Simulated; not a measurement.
ZrPbO3:

```
Pb Zr O
1.0
     4.20893    0.00000    0.00000
     0.00000    4.20893    0.00000
     0.00000    0.00000    4.20893
Pb Zr O
1 1 3
Direct
  0.50000 0.50000 0.50000
  0.00000 0.00000 0.00000
  0.00000 0.50000 0.00000
  0.00000 0.00000 0.50000
  0.50000 0.00000 0.00000
```

The cell is a database's computed one.

Below is the output of the program for this cell. Logs are shortened: lines on timing, memory, paths and dates and some standing lists are left out, and cuts for length are marked.

```text
Warning: output.stress: scf.convergence.dr2_threshold = 1e-7 eV (the SCF's general default) is looser than the 5e-10 eV advised for a printed stress (1e-10 eV for each atom of the cell: 5). What an SCF threshold leaves in a stress goes as its square root, and in the free energy as the threshold itself, and one threshold admits the most on a small cell: of the crystals measured, under no hybrid functional and no lock of the moments, on runs that ended without the residual-converged pass, on stresses that held no estimate of that error, the worst erred by over 100 MPa in a component at 1e-7 eV an atom and by under 5 at 1e-10. Set scf.convergence.dr2_threshold to 5e-10 eV or tighter. The threshold is an SCF's pass mark: one that does not reach it within its budget of iterations ends unconverged, or closes short of it on a stop that the run arms, and scf.convergence.dr2_threshold's page says what that costs each kind of run
Warning: output.stress: scf.exx.energy_threshold = 1e-6 eV is looser than the 5e-8 eV advised for a stress under a hybrid functional (1e-8 eV for each atom of the cell: 5). Every SCF of the exchange loop can meet its threshold on dr2 while the loop round them stops early: no threshold on dr2 bounds what that leaves in the stress. Set scf.exx.energy_threshold to 5e-8 eV or tighter. The threshold is the loop's pass mark: a loop that does not reach it within its budget of cycles ends unconverged, and scf.exx.energy_threshold's page has the law
Warning: RAYON_NUM_THREADS=2 ignored (pool sized by the plan → 2); use --threads N
Engine: dft, x86_64-unknown-linux-gnu
Pseudopotentials: kind: paw
Pseudopotential: Pb, paw, valence charge 14, recommended cutoff 420 eV (normal), Pb.paw
Pseudopotential: Zr, paw, valence charge 12, recommended cutoff 420 eV (normal), Zr.paw
Pseudopotential: O, paw, valence charge 6, recommended cutoff 420 eV (normal), O.paw
Functional definition: PBE0
  parameter a = 0.25
  parameter kappa = 0.804
  parameter beta = 0.06672455060314922
  exchange = (1 - a)*pbe_x(kappa = kappa, mu = beta*pi^2/3) + a*exact_x
  correlation = pbe_c(beta = beta)
Crystal: 5 atoms, lattice volume = 74.562 Å³
Basis set: ecut = 420 eV, 1419 PW (Γ), exchange–correlation on 60×60×60 points (8 copies of the dense FFT grid, shifted against one another)
Bands: 27, of which v1, the nominal top of the filled ones, is band 22 counted from 1 (21 counted from 0)
Symmetry: 48 space group operations
Space group: Pm-3m (ITA 221), of the structure as read, at distance tolerance 4.2e-5 Å
k-points: 10 of 64
Non-local potential: Pb, projectors of the file, l = 0: 2, l = 1: 2, l = 2: 2, l = 3: 2
[... 47 lines left out ...]
Harris-Foulkes:  -17799.394877 eV  (|F-HF|=7.68e-10)
Internal energy: -17799.394877 eV  (E = F + TS)
E sigma→0 (E₀):  -17799.394877 eV
Fermi energy:    9.928125 eV
--- Per-component energies (eV) ---
  E_band       = -245.609590
  E_kinetic    = 1144.377430
  E_local      = -2563.007842  (includes V_loc(G=0)·N_el)
  E_nonlocal   = 564.438604
  E_hartree    = 915.311692
  E_xc         = -466.951306
  E_vxc        = -469.227671  (∫ρ·V_xc dr)
  E_exx        = -138.944912  (= α·E_x^exact, valence–valence)
  E_paw        = -13830.899967  (= ΣΔE_a)
  E_vpaw       = -474.931430  (= ΣTr[D̂ρ^β])
  E_aug_tail   = 0.007350  (compensation charges beyond the density's cutoff)
  E_ewald      = -3423.636094
  E_core_change = -0.089834  (= ΣΔE_core)
  E_smearing   = -0.000000  (= −TS)
  E_closure    = 0.000003  (closes the sum)
  Σ components = -17799.394877   (vs F -17799.394877, Δ=0.00e0)
--- Forces (eV/Å), atoms counted from 1 ---
  atom   1  Pb     0.00000000    -0.00000000    -0.00000000
  atom   2  Zr    -0.00000000     0.00000000     0.00000000
  atom   3  O      0.00000000     0.00000000    -0.00000000
  atom   4  O      0.00000000    -0.00000000     0.00000000
  atom   5  O      0.00000000    -0.00000000     0.00000000
  max |Σ_I F_I| component: 4.57e-29 eV/Å
--- Stress (GPa, compression-positive) ---
       -6.782600       0.000000       0.000000
        0.000000      -6.782600       0.000000
        0.000000       0.000000      -6.782600
  P = ⅓ Tr σ = -6.7826 GPa (-67.826 kbar)
--- Band table (eV; the first three rows and the last of 10) ---
  k-point 0: bands = ["-42.3248", "-19.0703", "-19.0703", "-19.0703", "-10.5556", "-10.1113", "-10.1113", "-9.3286", "-9.3286", "-9.3286", "-9.2072", "-9.2072", "1.5611", "5.0917", "5.0917", "5.0917", "6.7448", "6.7448", "6.7448", "7.1669", "7.1669", "7.1669", "13.6252", "13.6252", "13.6252", "16.2495", "16.2495"]
  k-point 1: bands = ["-42.3231", "-19.2175", "-19.0658", "-19.0658", "-10.3822", "-10.0422", "-9.7628", "-9.3378", "-9.3378", "-9.3277", "-9.2802", "-9.1313", "1.0589", "4.8043", "5.1850", "5.1850", "6.3628", "6.3628", "6.6107", "6.7975", "7.1309", "7.1309", "13.6557", "13.8695", "14.5448", "14.5448", "16.0433"]
  k-point 2: bands = ["-42.3215", "-19.3563", "-19.0615", "-19.0615", "-10.2883", "-9.9561", "-9.4751", "-9.3701", "-9.3470", "-9.3470", "-9.3270", "-8.8718", "0.6712", "3.5838", "5.2559", "5.2559", "6.0277", "6.0277", "6.4834", "7.1689", "7.1689", "7.8388", "11.9800", "13.6868", "14.8788", "14.8788", "16.5199"]
  k-point 9: bands = ["-42.3149", "-19.3350", "-19.3350", "-19.3350", "-9.6086", "-9.6086", "-9.6086", "-9.3022", "-9.3022", "-8.6596", "-8.6596", "-8.6596", "1.8820", "3.1435", "3.1435", "3.1435", "3.5900", "3.5900", "3.8161", "7.7630", "7.7630", "7.7630", "15.4609", "15.4609", "15.4609", "17.2635", "17.2635"]
```

Question: What input gives this log?

Answer: Single point with PBE0, no spin polarisation. The files as run (others can give the same):

input.yaml
```yaml
crystal:
  lattice:
    - [4.208933, 0.0, 0.0]
    - [0.0, 4.208933, 0.0]
    - [0.0, 0.0, 4.208933]
  atoms:
    - { symbol: Pb, position: [0.5, 0.5, 0.5] }
    - { symbol: Zr, position: [0.0, 0.0, 0.0] }
    - { symbol: O, position: [0.0, 0.5, 0.0] }
    - { symbol: O, position: [0.0, 0.0, 0.5] }
    - { symbol: O, position: [0.5, 0.0, 0.0] }
hamiltonian:
  xc: pbe0
  pseudopotentials: { kind: paw }
kpoints:
  mp_grid: { grid: [4, 4, 4] }
scf:
  occupations: { method: fermi_dirac, width: 0.05 }
output:
  forces: true
  stress: true
  eigenvalues: true
```

Potentials or basis: built-in PAW.
The run is started by
```sh
$ dft run input.yaml --threads 2 --pin off --max-ram 5632MiB --backend cpu --events-out ev --progress --plain --runs-dir out
```

Caveat: the pressure holds a Pulay correction of +0.4 GPa for the finite cutoff; spin-orbit coupling is left out, which as a rule narrows the gap of such compounds by several tenths of an eV; the PAW data sets come from PBE, with cores solved anew for the run's functional, which leaves a small shift of forces and pressure; the thresholds are loose for stress.

Cost: the PBE0 single point behind this (5 atoms in its input) needed 3.3 min of wall time on 2 threads of Intel Xeon at 2.5 GHz (Skylake/Cascade Lake), with a peak memory of 1.3 GiB. The host was shared, so the time is rough. The program was a development build.
